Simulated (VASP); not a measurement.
# MgSe (P6_3mc) in VASP: a series of runs

The runs below take MgSe through single point, with PBE.

All numbers are computed with VASP 6.6.1; they aren't measurements. Logs are shortened: lines on timing, memory, paths and dates and some standing lists are left out, and cuts for length are marked.

## 1. The structure

Symmetry: P6_3mc, No. 186, hexagonal system. Conventional cell: a = 4.221 Å, b = 4.221 Å, c = 6.817 Å, α = 90.00°, β = 90.00°, γ = 120.00°. Se (site symmetry 3m) has 4 Mg at 2.57 to 2.58 Å as nearest neighbours. Mg (site symmetry 3m) is surrounded by 4 Se at 2.57 to 2.58 Å.

The cell comes from a database or a generator and needn't be the stable form of this composition.

## 2. Single point, PBE

INCAR

```
SYSTEM = MgSe
ADDGRID = .FALSE. ; ALGO = Normal
EDIFF = 0.01 ; ENCUT = 400
GGA = PE ; ISIF = 2
ISMEAR = 0 ; LASPH = .TRUE.
LCHARG = .FALSE. ; LREAL = .FALSE.
LWAVE = .FALSE. ; NELM = 100
PREC = Accurate ; SIGMA = 0.05
```

KPOINTS

```
k-points
0
G
  3 3 2
  0 0 0
```

POSCAR

```
MgSe
1.0
    4.2214672133      0.0000000000      0.0000000000
   -2.1107336067      3.6558978480      0.0000000000
    0.0000000000      0.0000000000      6.8167178300
Se Mg
2 2
Direct
    0.3333333333      0.6666666667      0.3766877600
    0.6666666667      0.3333333333      0.8766877600
    0.3333333333      0.6666666667      0.9983122400
    0.6666666667      0.3333333333      0.4983122400
```

Potentials or basis: VASP PAW PBE potentials, release 64 (Se, Mg).

On the command line:

```
$ cat potpaw_PBE.64/Se/POTCAR potpaw_PBE.64/Mg/POTCAR > POTCAR
$ mpirun -np 1 vasp_std > vasp.out
```

OUTCAR:

```text
SYSTEM = MgSe
   EDIFF = 0.01
   ENCUT = 400
   GGA = PE
   ISIF = 2
   ISMEAR = 0
   LASPH = .TRUE.
   LREAL = .FALSE.
   NELM = 100
   PREC = Accurate

 Found      6 irreducible k-points:

 Following reciprocal coordinates:
            Coordinates               Weight
  0.000000  0.000000  0.000000      1.000000
  0.333333  0.000000  0.000000      6.000000
  0.333333  0.333333  0.000000      2.000000
  0.000000  0.000000  0.500000      1.000000
  0.333333  0.000000  0.500000      6.000000
  0.333333  0.333333  0.500000      2.000000
   k-points           NKPTS =      6   k-points in BZ     NKDIM =      6   number of bands    NBANDS=     12
   number of dos      NEDOS =    301   number of ions     NIONS =      4
   total plane-waves  NPLWV =  37632
   dimension x,y,z NGX =    28 NGY =   28 NGZ =   48
   dimension x,y,z NGXF=    56 NGYF=   56 NGZF=   96
   ions per type =               2   2
   NGX,Y,Z   is equivalent  to a cutoff of  11.03, 11.03, 11.71 a.u.
   NGXF,Y,Z  is equivalent  to a cutoff of  22.05, 22.05, 23.41 a.u.
 SYSTEM =  MgSe
   PREC   = accura    normal or accurate (medium, high low for compatibility)
   ISTART =      0    job   : 0-new  1-cont  2-samecut
   ICHARG =      2    charge: 1-file 2-atom 10-const
   ISPIN  =      1    spin polarized calculation?
   LNONCOLLINEAR =      F non collinear calculations
   LSORBIT =      F    spin-orbit coupling
   LASPH  =      T    aspherical Exc in radial PAW
   ENCUT  =  400.0 eV  29.40 Ry    5.42 a.u.   6.88  6.88 11.12*2*pi/ulx,y,z
   NELM   =    100;   NELMIN=  2; NELMDL= -5     # of ELM steps
   EDIFF  = 0.1E-01   stopping-criterion for ELM
   LREAL  =      F    real-space projection
   EDIFFG = 0.1E+00   stopping-criterion for IOM
   NSW    =      0    number of steps for IOM
   IBRION =     -1    ionic relax: 0-MD 1-quasi-New 2-CG
   NFREE  =      0    steps in history (QN), initial steepest desc. (CG)
   ISIF   =      2    stress and relaxation
   ISYM   =      2    0-nonsym 1-usesym 2-fastsym
   POTIM  = 0.5000    time-step for ionic-motion
   TEBEG  =    0.0;   TEEND  =   0.0 temperature during run
   PSTRESS=    0.0 pullay stress
   NELECT =      16.0000    total number of electrons
   NUPDOWN=      -1.0000    fix difference up-down
   EMIN   =  10.00;   EMAX   =-10.00  energy-range for DOS
   EFERMI =   0.00;   METHOD = LEGACY
   ISMEAR =     0;   SIGMA  =   0.05  broadening in eV -4-tet -1-fermi 0-gaus
   EFERMI_NEDOS =   21; number of points for ismear=-14 and -15
   IALGO  =     38    algorithm
   IMIX   =      4    mixing-type and parameters
     AMIX     =   0.40;   BMIX     =  1.00
     AMIX_MAG =   1.60;   BMIX_MAG =  1.00
  volume/ion in A,a.u.               =      26.30       177.49
  Fermi-wavevector in a.u.,A,eV,Ry     =   0.873851  1.651338 10.389613  0.763615
  Thomas-Fermi vector in A             =   1.993299
   LORBIT       =      0    0 simple, 1 ext, 2 COOP (PROOUT), +10 PAW based schemes
   GGA     = PE    functional components
   LHFCALC =     F    Hartree Fock is set to
   AEXX    =    0.0000 exact exchange contribution
   IVDW    =     0    specifies the selected vdW correction
   LEPSILON=     F    determine dielectric tensor
   LRPA    =     F    only Hartree local field effects (RPA)
 non-spin polarized calculation
 Gauss-broadening in eV      SIGMA  =   0.05
  energy-cutoff  :      400.00
  volume of cell :      105.20
 maximum number of plane-waves:      1923
 NGX is ok and might be reduce to    28
   NGX = 13   NGY = 13   NGZ = 23

 number of electron      15.9999999 magnetization

 Free energy of the ion-electron system (eV)
  ---------------------------------------------------
  ext. energy  EPLUGINS =         0.00000000
  ---------------------------------------------------
  free energy    TOTEN  =       -14.93383113 eV

  energy without entropy =      -14.93383113  energy(sigma->0) =      -14.93383113

 E-fermi :   1.0038     XC(G=0):  -8.1740

 val. band max:        0.7445188369   @ k =   0.0000   0.0000   0.0000
 cond. band min:       3.3832836803   @ k =   0.0000   0.0000   0.0000
 fundamental gap:      2.6387648434
 Fermi energy:         1.0037698532

 k-point     1 :       0.0000    0.0000    0.0000
  band No.  band energies     occupation
      1     -10.9197      2.00000
      2     -10.3380      2.00000
      3      -2.5171      2.00000
      4       0.2445      2.00000
      5       0.2445      2.00000
      6       0.6851      2.00000
      7       0.6851      2.00000
      8       0.7445      2.00000
      9       3.3833      0.00000
     10       4.6525      0.00000
     11       7.5275      0.00000
     12       7.5279      0.00000

 k-point     2 :       0.3333    0.0000    0.0000
  band No.  band energies     occupation
      1     -10.5456      2.00000
      2     -10.1890      2.00000
      3      -1.9492      2.00000
      4      -1.6028      2.00000
      5      -1.2904      2.00000
      6      -0.3197      2.00000
      7       0.2198      2.00000
      8       0.4109      2.00000
      9       5.1726      0.00000
     10       5.4638      0.00000
     11       6.2341      0.00000
     12       7.8343      0.00000

 k-point     3 :       0.3333    0.3333    0.0000
  band No.  band energies     occupation
      1     -10.2245      2.00000
      2     -10.2245      2.00000
      3      -1.6805      2.00000
      4      -1.6579      2.00000
      5      -1.6579      2.00000
      6      -0.6291      2.00000
      7      -0.6291      2.00000
      8      -0.6092      2.00000
      9       5.0972      0.00000
     10       7.5442      0.00000
     11       7.5859      0.00000
     12       7.5862      0.00000

 k-point     4 :       0.0000    0.0000    0.5000
  band No.  band energies     occupation
      1     -10.6488      2.00000
      2     -10.6488      2.00000
      3      -1.2702      2.00000
      4      -1.2702      2.00000
      5       0.4559      2.00000
      6       0.4559      2.00000
      7       0.4559      2.00000
      8       0.4559      2.00000
      9       4.9062      0.00000
     10       4.9062      0.00000
     11       7.6987      0.00000
     12       7.6988      0.00000

 k-point     5 :       0.3333    0.0000    0.5000
  band No.  band energies     occupation
      1     -10.3723      2.00000
      2     -10.3723      2.00000
      3      -2.0229      2.00000
      4      -2.0229      2.00000
      5      -0.1864      2.00000
      6      -0.1864      2.00000
      7       0.0117      2.00000
      8       0.0117      2.00000
      9       5.1218      0.00000
     10       5.1218      0.00000
     11       6.6666      0.00000
     12       6.6666      0.00000

 k-point     6 :       0.3333    0.3333    0.5000
  band No.  band energies     occupation
      1     -10.2204      2.00000
      2     -10.2204      2.00000
      3      -2.1150      2.00000
      4      -2.1150      2.00000
      5      -1.2224      2.00000
      6      -1.2224      2.00000
      7       0.1846      2.00000
      8       0.1846      2.00000
      9       5.7506      0.00000
     10       5.7506      0.00000
     11       6.7063      0.00000
     12       6.7063      0.00000

------------------------ aborting loop because EDIFF is reached ----------------------------------------

  FORCE on cell =-STRESS in cart. coord.  units (eV):
  Direction    XX          YY          ZZ          XY          YZ          ZX
  --------------------------------------------------------------------------------------
  -------------------------------------------------------------------------------------
  Total        1.1569851      1.1569851      0.6041038     -0.0000000      0.0000000      0.0000000
  in kB       17.6199863     17.6199863      9.2000325     -0.0000000      0.0000000      0.0000000
  external PRESSURE =      14.8133350 kB  Pullay stress =       0.0000000 kB

 VOLUME and BASIS-vectors are now :
 -----------------------------------------------------------------------------
  energy-cutoff  :      400.00
  volume of cell :      105.20
      direct lattice vectors                 reciprocal lattice vectors
     4.221467213  0.000000000  0.000000000     0.236884464  0.136765309  0.000000000
    -2.110733607  3.655897848  0.000000000     0.000000000  0.273530619  0.000000000
     0.000000000  0.000000000  6.816717830     0.000000000  0.000000000  0.146698165

 POSITION                                       TOTAL-FORCE (eV/Angst)
 -----------------------------------------------------------------------------------
     -0.00000      2.43727      2.56777        -0.000000      0.000000      0.015643
      2.11073      1.21863      5.97613         0.000000      0.000000      0.015643
     -0.00000      2.43727      6.80521         0.000000      0.000000     -0.015643
      2.11073      1.21863      3.39685        -0.000000     -0.000000     -0.015643
 -----------------------------------------------------------------------------------
    total drift:                               -0.000000     -0.000000     -0.004590

  FREE ENERGIE OF THE ION-ELECTRON SYSTEM (eV)
  ---------------------------------------------------
  free  energy   TOTEN  =       -14.9338311294 eV

  energy  without entropy=      -14.9338311294  energy(sigma->0) =      -14.93383113
```

Wall time 6.6 s (1 thread of Intel Xeon Platinum 8259CL at 2.50GHz (Skylake/Cascade Lake), shared host); peak memory 0.17 GiB.

These settings aren't checked as converged: the numbers below hold their error.

Results:

* Free energy: -14.9338 eV
* Pressure: 1.5 GPa
* Largest force: 0.016 eV/Å
* Band gap on the k mesh: 2.64 eV, direct

Caveat: the k mesh is coarse (spacing up to 0.57 Å⁻¹), so the values aren't converged.

## 3. Single point, PBE

INCAR is that of step 2.

KPOINTS is that of step 2.

POSCAR

```
MgSe
1.0
    4.2214672133      0.0000000000      0.0000000000
   -2.1107336067      3.6558978480      0.0000000000
    0.0000000000      0.0000000000      6.8167178300
Se Mg
2 2
Direct
    0.3398470000      0.6634940000      0.3794540000
    0.6468560000      0.3328800000      0.8660730000
    0.3043360000      0.6573610000      1.0093390000
    0.6773910000      0.3425870000      0.4912820000
```

Potentials or basis: VASP PAW PBE potentials, release 64 (Se, Mg).

On the command line:

```
$ cat potpaw_PBE.64/Se/POTCAR potpaw_PBE.64/Mg/POTCAR > POTCAR
$ mpirun -np 1 vasp_std > vasp.out
```

OUTCAR:

```text
SYSTEM = MgSe
   EDIFF = 0.01
   ENCUT = 400
   GGA = PE
   ISIF = 2
   ISMEAR = 0
   LASPH = .TRUE.
   LREAL = .FALSE.
   NELM = 100
   PREC = Accurate

 Found     10 irreducible k-points:

 Following reciprocal coordinates:
            Coordinates               Weight
  0.000000  0.000000  0.000000      1.000000
  0.333333  0.000000  0.000000      2.000000
  0.000000  0.333333  0.000000      2.000000
 -0.333333  0.333333  0.000000      2.000000
  0.333333  0.333333  0.000000      2.000000
  0.000000  0.000000  0.500000      1.000000
   k-points           NKPTS =     10   k-points in BZ     NKDIM =     10   number of bands    NBANDS=     12
   number of dos      NEDOS =    301   number of ions     NIONS =      4
   total plane-waves  NPLWV =  37632
   dimension x,y,z NGX =    28 NGY =   28 NGZ =   48
   dimension x,y,z NGXF=    56 NGYF=   56 NGZF=   96
   ions per type =               2   2
   NGX,Y,Z   is equivalent  to a cutoff of  11.03, 11.03, 11.71 a.u.
   NGXF,Y,Z  is equivalent  to a cutoff of  22.05, 22.05, 23.41 a.u.
 SYSTEM =  MgSe
   PREC   = accura    normal or accurate (medium, high low for compatibility)
   ISTART =      0    job   : 0-new  1-cont  2-samecut
   ICHARG =      2    charge: 1-file 2-atom 10-const
   ISPIN  =      1    spin polarized calculation?
   LNONCOLLINEAR =      F non collinear calculations
   LSORBIT =      F    spin-orbit coupling
   LASPH  =      T    aspherical Exc in radial PAW
   ENCUT  =  400.0 eV  29.40 Ry    5.42 a.u.   6.88  6.88 11.12*2*pi/ulx,y,z
   NELM   =    100;   NELMIN=  2; NELMDL= -5     # of ELM steps
   EDIFF  = 0.1E-01   stopping-criterion for ELM
   LREAL  =      F    real-space projection
   EDIFFG = 0.1E+00   stopping-criterion for IOM
   NSW    =      0    number of steps for IOM
   IBRION =     -1    ionic relax: 0-MD 1-quasi-New 2-CG
   NFREE  =      0    steps in history (QN), initial steepest desc. (CG)
   ISIF   =      2    stress and relaxation
   ISYM   =      2    0-nonsym 1-usesym 2-fastsym
   POTIM  = 0.5000    time-step for ionic-motion
   TEBEG  =    0.0;   TEEND  =   0.0 temperature during run
   PSTRESS=    0.0 pullay stress
   NELECT =      16.0000    total number of electrons
   NUPDOWN=      -1.0000    fix difference up-down
   EMIN   =  10.00;   EMAX   =-10.00  energy-range for DOS
   EFERMI =   0.00;   METHOD = LEGACY
   ISMEAR =     0;   SIGMA  =   0.05  broadening in eV -4-tet -1-fermi 0-gaus
   EFERMI_NEDOS =   21; number of points for ismear=-14 and -15
   IALGO  =     38    algorithm
   IMIX   =      4    mixing-type and parameters
     AMIX     =   0.40;   BMIX     =  1.00
     AMIX_MAG =   1.60;   BMIX_MAG =  1.00
  volume/ion in A,a.u.               =      26.30       177.49
  Fermi-wavevector in a.u.,A,eV,Ry     =   0.873851  1.651338 10.389613  0.763615
  Thomas-Fermi vector in A             =   1.993299
   LORBIT       =      0    0 simple, 1 ext, 2 COOP (PROOUT), +10 PAW based schemes
   GGA     = PE    functional components
   LHFCALC =     F    Hartree Fock is set to
   AEXX    =    0.0000 exact exchange contribution
   IVDW    =     0    specifies the selected vdW correction
   LEPSILON=     F    determine dielectric tensor
   LRPA    =     F    only Hartree local field effects (RPA)
 non-spin polarized calculation
 Gauss-broadening in eV      SIGMA  =   0.05
  energy-cutoff  :      400.00
  volume of cell :      105.20
 maximum number of plane-waves:      1923
   NGX = 13   NGY = 13   NGZ = 23

 number of electron      16.0000001 magnetization

 Free energy of the ion-electron system (eV)
  ---------------------------------------------------
  ext. energy  EPLUGINS =         0.00000000
  ---------------------------------------------------
  free energy    TOTEN  =       -14.87496900 eV

  energy without entropy =      -14.87496900  energy(sigma->0) =      -14.87496900

 E-fermi :   1.1008     XC(G=0):  -8.1768

 val. band max:        0.8788809180   @ k =   0.0000   0.0000   0.0000
 cond. band min:       3.3480748911   @ k =   0.0000   0.0000   0.0000
 fundamental gap:      2.4691939732
 Fermi energy:         1.1008382716

 k-point     1 :       0.0000    0.0000    0.0000
  band No.  band energies     occupation
      1     -10.9793      2.00000
      2     -10.2656      2.00000
      3      -2.5643      2.00000
      4       0.1105      2.00000
      5       0.2154      2.00000
      6       0.6969      2.00000
      7       0.7747      2.00000
      8       0.8789      2.00000
      9       3.3481      0.00000
     10       4.6950      0.00000
     11       7.4256      0.00000
     12       7.6075      0.00000

 k-point     2 :       0.3333    0.0000    0.0000
  band No.  band energies     occupation
      1     -10.6335      2.00000
      2     -10.0896      2.00000
      3      -2.0476      2.00000
      4      -1.6691      2.00000
      5      -1.1803      2.00000
      6      -0.3506      2.00000
      7       0.2183      2.00000
      8       0.5532      2.00000
      9       5.1431      0.00000
     10       5.5155      0.00000
     11       6.0100      0.00000
     12       7.7694      0.00000

 k-point     3 :       0.0000    0.3333    0.0000
  band No.  band energies     occupation
      1     -10.6341      2.00000
      2     -10.0954      2.00000
      3      -1.9825      2.00000
      4      -1.6485      2.00000
      5      -1.1442      2.00000
      6      -0.4017      2.00000
      7       0.1916      2.00000
      8       0.4852      2.00000
      9       5.0955      0.00000
     10       5.4946      0.00000
     11       6.1606      0.00000
     12       7.7729      0.00000

 k-point     4 :      -0.3333    0.3333    0.0000
  band No.  band energies     occupation
      1     -10.6255      2.00000
      2     -10.1010      2.00000
      3      -1.9812      2.00000
      4      -1.6614      2.00000
      5      -1.1977      2.00000
      6      -0.3433      2.00000
      7       0.1367      2.00000
      8       0.5173      2.00000
      9       5.1152      0.00000
     10       5.5440      0.00000
     11       6.3549      0.00000
     12       7.8011      0.00000

 k-point     5 :       0.3333    0.3333    0.0000
  band No.  band energies     occupation
      1     -10.4178      2.00000
      2     -10.0257      2.00000
      3      -1.8727      2.00000
      4      -1.7021      2.00000
      5      -1.3951      2.00000
      6      -0.7870      2.00000
      7      -0.5591      2.00000
      8      -0.5149      2.00000
      9       5.0248      0.00000
     10       7.3920      0.00000
     11       7.5379      0.00000
     12       7.5699      0.00000

 k-point     6 :       0.0000    0.0000    0.5000
  band No.  band energies     occupation
      1     -10.8446      2.00000
      2     -10.4412      2.00000
      3      -1.4011      2.00000
      4      -1.2266      2.00000
      5       0.1894      2.00000
      6       0.2896      2.00000
      7       0.6949      2.00000
      8       0.7722      2.00000
      9       4.7551      0.00000
     10       5.0560      0.00000
     11       7.4221      0.00000
     12       7.5569      0.00000

 [... further k-points ...]

------------------------ aborting loop because EDIFF is reached ----------------------------------------

  FORCE on cell =-STRESS in cart. coord.  units (eV):
  Direction    XX          YY          ZZ          XY          YZ          ZX
  --------------------------------------------------------------------------------------
  -------------------------------------------------------------------------------------
  Total        1.3228875      0.6385142      1.0986019     -0.0897206     -0.0611679      0.1001976
  in kB       20.1465502      9.7240769     16.7308550     -1.3663754     -0.9315402      1.5259319
  external PRESSURE =      15.5338274 kB  Pullay stress =       0.0000000 kB

 VOLUME and BASIS-vectors are now :
 -----------------------------------------------------------------------------
  energy-cutoff  :      400.00
  volume of cell :      105.20
      direct lattice vectors                 reciprocal lattice vectors
     4.221467213  0.000000000  0.000000000     0.236884464  0.136765309  0.000000000
    -2.110733607  3.655897848  0.000000000     0.000000000  0.273530619  0.000000000
     0.000000000  0.000000000  6.816717830     0.000000000  0.000000000  0.146698165

 POSITION                                       TOTAL-FORCE (eV/Angst)
 -----------------------------------------------------------------------------------
      0.03419      2.42567      2.58663        -0.098420      0.229211     -0.045069
      2.02806      1.21698      5.90378        -0.039854     -0.114456      0.496036
     -0.10277      2.40324      0.06366         0.100962      0.120641     -0.624907
      2.13647      1.25246      3.34893         0.037312     -0.235396      0.173940
 -----------------------------------------------------------------------------------
    total drift:                                0.000338     -0.000396      0.000135

  FREE ENERGIE OF THE ION-ELECTRON SYSTEM (eV)
  ---------------------------------------------------
  free  energy   TOTEN  =       -14.8749689998 eV

  energy  without entropy=      -14.8749689998  energy(sigma->0) =      -14.87496900
```

It took 8.1 s on 1 thread of Intel Xeon Platinum 8259CL at 2.50GHz (Skylake/Cascade Lake), shared host; peak memory 0.18 GiB.

These settings aren't checked as converged: the numbers below hold their error.

What came out:

```yaml
Free_energy: -14.8750 eV
Pressure: 1.6 GPa
Largest_force: 0.644 eV/Å
Band_gap_on_the_k_mesh: 2.47 eV, direct
```

Caveat: the k mesh is coarse (spacing up to 0.57 Å⁻¹), so the values aren't converged.

## 4. The reference run

An earlier run on the cell as given: functional PBE; potentials or basis VASP PAW PBE potentials, release 64 (Se, Mg); cutoff 520 eV; k mesh 7 × 7 × 4; occupations fermi-dirac, width 0.05 eV; no spin polarisation.

- Pressure: 1.1 GPa
- Largest force: 0.010 eV/Å
- Band gap on the k mesh: 2.66 eV, direct
